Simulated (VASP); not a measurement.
# InRh: single point with PBE

InRh:

```
CELL_PARAMETERS angstrom
3.20967 0.00000 0.00000
0.00000 3.20967 0.00000
0.00000 0.00000 3.20967
ATOMIC_POSITIONS crystal
In 0.00000 0.00000 0.00000
Rh 0.50000 0.50000 0.50000
```

The cell comes from a database or a generator and needn't be the stable form of this composition.

```
Program             : VASP 6.6.1
Task                : single point
Functional          : PBE
Potentials or basis : VASP PAW PBE potentials, release 64 (In_d, Rh_pv)
Cutoff              : 520 eV
k mesh              : 6 × 6 × 6
Occupations         : gaussian, width 0.1 eV
Spin                : no spin polarisation
```

```json
{
  "Pressure": "4.2 GPa",
  "Band gap on the k mesh": "none (metal or under the smearing width)"
}
```

Levels at points of the mesh, in eV from the Fermi level:
```csv
k point,band 11,band 12,band 13,band 14,band 15,band 16,band 17,band 18
"(0.00, 0.00, 0.00)",-3.28,-1.17,-1.17,-1.17,4.65,4.65,4.65,10.90
"(0.50, 0.00, 0.00)",-3.28,-2.53,-2.53,-1.27,0.09,10.16,10.74,10.74
"(0.50, 0.50, 0.00)",-2.22,-2.22,-1.72,-1.72,-0.47,2.91,3.64,10.01
"(0.50, 0.50, 0.50)",-4.64,-0.42,-0.42,0.33,4.33,4.33,4.33,5.67
```

Run time: 7 s on 1 thread of Intel(R) Xeon(R) 6975P-C (Granite Rapids) (shared host), peak memory 0.14 GiB.
